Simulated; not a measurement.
CaZn2P2 (started from an entry of an open crystallographic database) at its r2SCAN geometry, run at 4 levels of theory. (Simulation; spin polarisation is off.)

The LDA input:
```yaml
crystal:
  lattice:
    - [4.0137494866, 0.0, 0.0]
    - [-2.0068747433, 3.4760090198, 0.0]
    - [0.0, 0.0, 6.8112898461]
  atoms:
    - { symbol: Ca, position: [0.0, 0.0, 0.0] }
    - { symbol: Zn, position: [0.3333333333, 0.6666666667, 0.6331398056] }
    - { symbol: Zn, position: [0.6666666667, 0.3333333333, 0.3668601944] }
    - { symbol: P, position: [0.3333333333, 0.6666666667, 0.2634214445] }
    - { symbol: P, position: [0.6666666667, 0.3333333333, 0.7365785555] }
kpoints:
  mp_grid: { grid: [12, 12, 4] }
  band_path:
    path:
      - [0.0, 0.0, 0.0]
      - [0.5, 0.0, 0.0]
      - [0.3333333333, 0.3333333333, 0.0]
      - [0.0, 0.0, 0.5]
      - [0.5, 0.0, 0.5]
      - [0.3333333333, 0.3333333333, 0.5]
      - [0.0, 0.5, 0.0]
    npoints: 1
hamiltonian:
  xc: lda
scf:
  occupations: { method: fixed }
  n_extra_bands: 5
output:
  forces: true
  stress: true
  eigenvalues: true
```

Main results, then, where recorded, the levels near the gap in eV from the Fermi energy (columns number the bands from 0), one row a point of the path (Γ, M, K, A, L, H, M):
```
Crystal: 5 atoms, lattice volume = 95.030 Å³
Symmetry: 12 space group operations
Space group: P-3m1 (ITA 164)
```
```
Basis set: ecut = 420 eV, 1859 PW (Γ)
Bands: 27, of which v1, the nominal top of the filled ones, is band 22 counted from 1 (21 counted from 0)
k-points: 69 of 576
Free energy (F): -9720.696282 eV
Fermi energy:    8.300540 eV
--- Forces (eV/Å), atoms counted from 1 ---
  atom   1  Ca      0.00000      0.00000      0.00000
  atom   2  Zn      0.00000      0.00000      0.01368
  atom   3  Zn      0.00000      0.00000    -0.01368
  atom   4  P       0.00000      0.00000      0.05922
  atom   5  P       0.00000      0.00000    -0.05922
--- Stress (GPa, compression-positive) ---
       -4.477902       0.000000       0.000000
        0.000000      -4.477902       0.000000
        0.000000       0.000000      -4.472403
  P = ⅓ Tr σ = -4.4761 GPa (-44.761 kbar)
```
```tsv
band_18	band_19	band_20	band_21	band_22	band_23	band_24
-1.362	-0.079	0.000	0.000	0.875	1.578	2.106
-3.205	-2.538	-2.310	-1.520	0.704	2.743	2.852
-4.552	-2.538	-2.538	-2.412	2.829	3.135	3.135
-0.866	-0.866	-0.772	-0.772	0.902	2.103	2.618
-2.776	-2.697	-1.254	-1.202	1.026	1.680	2.290
-4.173	-3.046	-1.933	-1.933	1.972	1.972	3.867
-3.205	-2.538	-2.310	-1.520	0.704	2.743	2.852
```

With LDA the valence top lies at Γ and the conduction bottom at M, 0.70 eV higher; the smallest vertical gap, at Γ, is 0.88 eV.

**Question.** In the first input these blocks are replaced (the band path and keys that only write files left aside):
```yaml
hamiltonian:
  xc: r2scan
```
What comes out?

**Answer.**
```
Basis set: ecut = 500 eV, 2431 PW (Γ)
Bands: 27, of which v1, the nominal top of the filled ones, is band 22 counted from 1 (21 counted from 0)
k-points: 69 of 576
Free energy (F): -9995.579192 eV
Fermi energy:    8.413413 eV
--- Forces (eV/Å), atoms counted from 1 ---
  atom   1  Ca      0.00000      0.00000      0.00000
  atom   2  Zn      0.00000      0.00000      0.00305
  atom   3  Zn      0.00000      0.00000    -0.00305
  atom   4  P       0.00000      0.00000      0.00451
  atom   5  P       0.00000      0.00000    -0.00451
--- Stress (GPa, compression-positive) ---
       -0.036782       0.000000       0.000000
        0.000000      -0.036782       0.000000
        0.000000       0.000000       0.022013
  P = ⅓ Tr σ = -0.0172 GPa (-0.172 kbar)
```
```tsv
band_18	band_19	band_20	band_21	band_22	band_23	band_24
-1.367	-0.102	0.000	0.000	1.428	2.241	2.684
-3.287	-2.606	-2.298	-1.534	1.116	3.249	3.370
-4.623	-2.584	-2.584	-2.470	3.313	3.679	3.679
-0.881	-0.881	-0.742	-0.742	1.459	2.659	3.094
-2.831	-2.753	-1.294	-1.254	1.455	2.105	2.869
-4.260	-3.062	-1.980	-1.980	2.459	2.459	4.453
-3.287	-2.606	-2.298	-1.534	1.116	3.249	3.370
```
r2SCAN gives an indirect gap of 1.12 eV, from Γ to M; the least direct gap is 1.43 eV at Γ. The mean stress is close to zero (-0.02 GPa).

**Question.** In the first input these blocks are replaced (the band path and keys that only write files left aside):
```yaml
kpoints:
  mp_grid: { grid: [6, 6, 2] }
hamiltonian:
  xc: hse06
```
What comes out?

**Answer.**
```
Basis set: ecut = 420 eV, 1859 PW (Γ)
Bands: 27, of which v1, the nominal top of the filled ones, is band 22 counted from 1 (21 counted from 0)
k-points: 14 of 72
Exchange kernel: α = 0.2500, screened, ω = 0.2079 Å⁻¹, Wigner–Seitz truncation, v(0) = 1034.7960 eV·Å³, q-mesh 6×6×2
hybrid outer 1: dexx = +2.872e-2 eV, tail = 9.20e-5 eV
hybrid outer 2: dexx = +2.771e-6 eV, tail = 3.48e-8 eV, Δε = 4.65e-3 eV, ΔF = 1.23e-2 eV/Å
hybrid outer 3: dexx = +8.007e-10 eV, tail = 1.14e-9 eV, Δε = 7.56e-5 eV, ΔF = 1.02e-4 eV/Å
Free energy (F): -9971.795471 eV
Fermi energy:    8.157092 eV
--- Forces (eV/Å), atoms counted from 1 ---
  atom   1  Ca      0.00000      0.00000      0.00000
  atom   2  Zn      0.00000      0.00000    -0.00355
  atom   3  Zn      0.00000      0.00000      0.00355
  atom   4  P       0.00000      0.00000    -0.13224
  atom   5  P       0.00000      0.00000      0.13224
--- Stress (GPa, compression-positive) ---
        1.399376       0.000000       0.000000
        0.000000       1.399376       0.000000
        0.000000       0.000000       1.039902
  P = ⅓ Tr σ = 1.2796 GPa (12.796 kbar)
```
```tsv
band_18	band_19	band_20	band_21	band_22	band_23	band_24
-1.449	-0.096	0.000	0.000	1.935	2.632	3.168
-3.496	-2.726	-2.429	-1.607	1.520	3.777	3.792
-4.879	-2.746	-2.746	-2.665	3.628	4.363	4.363
-0.935	-0.935	-0.771	-0.771	1.995	3.076	3.699
-2.946	-2.869	-1.382	-1.340	1.885	2.505	3.294
-4.474	-3.328	-2.059	-2.059	2.897	2.897	5.179
-3.496	-2.726	-2.429	-1.607	1.520	3.777	3.792
```
HSE06 gives an indirect gap of 1.52 eV, from Γ to M; the least direct gap is 1.94 eV at Γ. With the atoms held, the mean pressure is +1.3 GPa (compression positive). (The program warns that its thresholds are loose for a hybrid's stress.)

**Question.** In the first input these blocks are replaced (the band path and keys that only write files left aside):
```yaml
crystal:
  host: atoms
kpoints:
  mp_grid: { grid: [6, 6, 2] }
hamiltonian:
  xc:
    exchange: pbe
    correlation: pbe
    exx: { coeff: inverse_dielectric }
```
What comes out?

**Answer.**
```
ε∞ on k-mesh 6×6×4 of a primitive cell: xx 11.1158, yy 11.1158, zz 10.7447; 3/Tr ε∞, of that cell with its empty space = 0.09097450063311423
Basis set: ecut = 420 eV, 1859 PW (Γ)
Bands: 27, of which v1, the nominal top of the filled ones, is band 22 counted from 1 (21 counted from 0)
k-points: 14 of 72
Exchange kernel: α = 0.0910, full range, Wigner–Seitz truncation, v(0) = 12097.7422 eV·Å³, q-mesh 6×6×2
hybrid outer 1: dexx = +2.165e-3 eV, tail = 1.95e-6 eV
hybrid outer 2: dexx = +2.648e-8 eV, tail = 5.86e-9 eV, Δε = 9.53e-4 eV, ΔF = 3.92e-4 eV/Å
Free energy (F): -9970.775868 eV
Fermi energy:    8.306754 eV
--- Forces (eV/Å), atoms counted from 1 ---
  atom   1  Ca      0.00000      0.00000      0.00000
  atom   2  Zn      0.00000      0.00000      0.01071
  atom   3  Zn      0.00000      0.00000    -0.01071
  atom   4  P       0.00000      0.00000    -0.13794
  atom   5  P       0.00000      0.00000      0.13794
--- Stress (GPa, compression-positive) ---
        1.412887       0.000000       0.000000
        0.000000       1.412887       0.000000
        0.000000       0.000000       1.066529
  P = ⅓ Tr σ = 1.2974 GPa (12.974 kbar)
```
```tsv
band_18	band_19	band_20	band_21	band_22	band_23	band_24
-1.395	-0.093	0.000	0.000	1.585	2.293	2.815
-3.337	-2.618	-2.356	-1.558	1.308	3.436	3.497
-4.687	-2.631	-2.631	-2.524	3.431	3.898	3.898
-0.892	-0.892	-0.769	-0.769	1.626	2.766	3.323
-2.852	-2.771	-1.311	-1.265	1.640	2.293	3.000
-4.302	-3.160	-1.991	-1.991	2.617	2.617	4.685
-3.337	-2.618	-2.356	-1.558	1.308	3.436	3.497
```
DDH-PBE0 gives an indirect gap of 1.31 eV, from Γ to M; the least direct gap is 1.58 eV at Γ. The mean pressure at these positions is +1.3 GPa, compression counted positive. The stress of a hybrid is loosely converged here.

Small level splittings and stresses of the hybrids carry the error of their coarser meshes.

Totals of different functionals can't be compared.

The meshes of the hybrids are coarse, so their gaps aren't converged to the digits shown.

Time and hardware: 8 timed runs behind this (inputs of 5 atoms) needed 3.9 s to 3.6 min of wall time each (median 14 s), on 2 threads of AMD EPYC 7R13 (Zen 3), plus one NVIDIA H100 GPU for 2 of the runs. Among them: LDA single point, 3.9 s on 2 threads; PBE band structure, 5.7 s on 2 threads; PBE relaxation, 6.3 s on 2 threads; r2SCAN single point, 10 s on 2 threads; r2SCAN relaxation, 18 s on 2 threads; HSE06 single point, 45 s on one NVIDIA H100 GPU, with 2 threads. Launch command of the longest: `dft run input.yaml --threads 2 --pin off --max-ram 20275MiB --backend cpu --events-out ev --progress --plain --runs-dir out`. Each time covers all that its run computed. The machines were shared, and the program was a development build.
